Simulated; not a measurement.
**Bi: the effect of functional**

The system is Bi.

```
Bi
1.0
     3.23838    0.00000    0.00000
     0.00000    3.22164    0.00000
    -0.08045    0.00000    6.44389
Bi
2
Cartesian
  1.7022 0.0000 4.8302
  1.4558 0.0000 1.6137
```

This isn't the form of Bi at room conditions, which is rhombohedral.

Alike in all runs:

| Item | Value |
| --- | --- |
| Program | unnamed code |
| Task | band structure |
| Potentials or basis | all-electron LAPW, scalar-relativistic |
| Basis error allowed | 0.001 eV/atom |
| k mesh | 8 × 8 × 4 |
| Occupations | fermi-dirac, width 0.05 eV |
| Spin | no spin polarisation |

```tsv
functional	cutoff	pressure (GPa)	largest force (eV/Å)
PBEsol	188 eV (chosen from the basis error)	-0.4	0.01
LDA	189 eV (chosen from the basis error)	?	?
r2SCAN	188 eV (chosen from the basis error)	1.1	0.03
```

What does the run with functional LDA give?

Pressure -1.7 GPa; largest force 0.02 eV/Å.

Wall times with 2 atoms in the input: LDA band structure, 40 s; PBEsol band structure, 43 s; r2SCAN band structure, 49 s. They ran on one thread of Arm Neoverse V1. Each time covers all that its run computed. The hosts were shared, so the times are rough. The program was a development build.
